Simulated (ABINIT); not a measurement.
## LaN: single point with LDA

The system is LaN.

```
CELL_PARAMETERS angstrom
4.36413 0.00000 0.00000
0.00000 4.36413 0.00000
0.00000 0.00000 3.55444
ATOMIC_POSITIONS crystal
La 0.00000 0.50000 0.71515
La 0.50000 0.00000 0.28485
N 0.00000 0.00000 0.00000
N 0.50000 0.50000 0.00000
```

The cell comes from a database or a generator and needn't be the stable form of this composition.

The cell isn't the ideal one: cell relaxed.

```yaml
Program: ABINIT 10.8.3 (patched build)
Task: single point
Functional: LDA
Potentials_or_basis: JTH PAW LDA v2.0
Cutoff: 707 eV
k_mesh: 4 × 4 × 5
Occupations: fermi-dirac, width 0.05 eV
Spin: no spin polarisation
Fine-grid_cutoff: 1306.15 eV
```

The pressure is -0.1 GPa. The band gap on the k mesh is 1.24 eV, indirect (least direct gap 1.45 eV) and the valence electrons inside the program's atomic spheres are La 8.11; N 2.51.

Levels at points of the mesh, in eV from the valence-band top:
| k point | band 13 | band 14 | band 15 | band 16 | band 17 | band 18 | band 19 | band 20 |
| --- | --- | --- | --- | --- | --- | --- | --- | --- |
| (0.00, 0.00, 0.00) | -1.20 | -1.13 | -0.21 | -0.21 | 1.24 | 2.35 | 2.47 | 3.01 |
| (0.50, 0.00, 0.00) | -1.17 | -1.17 | -0.95 | -0.95 | 2.17 | 2.17 | 2.74 | 2.74 |
| (0.50, 0.50, 0.00) | -1.48 | -1.48 | -0.72 | -0.72 | 1.93 | 1.93 | 2.79 | 2.79 |

It took 21 s on 4 MPI ranks on Arm Neoverse V1, on a shared host, peak memory 0.44 GiB a rank.

Caveat: spin-orbit coupling is left out, which moves the levels of the heavy elements; an odd mesh through Γ misses points on the zone boundary, where band edges often lie.
